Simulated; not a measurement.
TiNi:

```xyz
2
Lattice="2.9881 0.0000 0.0000 0.0000 2.9881 0.0000 0.0000 0.0000 2.9881" Properties=species:S:1:pos:R:3 pbc="T T T"
Ni    0.0000    0.0000    0.0000
Ti    1.4940    1.4940    1.4940
```

The cell comes from a database or a generator and needn't be the stable form of this composition.

```yaml
Program: an electronic-structure code
Task: relaxation of cell and atoms
Functional: PBEsol
Potentials_or_basis: built-in PAW
Cutoff: "420 eV (not typed: the program's choice for these potentials)"
k_mesh: 9 × 9 × 9
Occupations: fermi-dirac, width 0.05 eV
Spin: collinear spin, ferromagnetic start
Starting_moments: "[1.0, 1.0] μB"
```

At the start: volume 13.34 Å³/atom.

How do energy, volume and symmetry change on relaxing?

It ends after 3 steps and the volume is 13.10 Å³/atom (-1.8 %); space group Pm-3m (No. 221, to 0.05 Å); moment 0.00 μB per cell.

The path:
| step | energy change (eV) | largest force (eV/Å) | volume (Å³) |
| --- | --- | --- | --- |
| 1 | 0.0000 | 0.0000 | 26.68 |
| 2 | -0.0047 | 0.0000 | 26.21 |
| 3 | -0.0047 | 0.0000 | 26.21 |

Final structure:
```yaml
crystal:
  lattice:
    - [2.97030, 0.00000, 0.00000]
    - [0.00000, 2.97030, 0.00000]
    - [0.00000, 0.00000, 2.97030]
  atoms:
    - { symbol: Ni, position: [0.00000, 0.00000, 0.00000] }
    - { symbol: Ti, position: [0.50000, 0.50000, 0.50000] }
```

Caveat: the plane-wave basis is chosen anew once the cell has moved, so the energies of steps on either side of that aren't comparable; the PAW data sets come from PBE, with cores solved anew for the run's functional, which leaves a small shift of forces and pressure; the starting moments weren't kept.

Time and hardware: the PBEsol cell relaxation behind this (2 atoms in its input) took 6.5 s of wall time on 2 threads of Arm Neoverse V1, with a peak memory of 0.33 GiB. Launch command: `dft run input.yaml --threads 2 --pin off --max-ram 5632MiB --backend cpu --events-out ev --progress --plain --runs-dir out`. The host was shared, and the program was a development build.
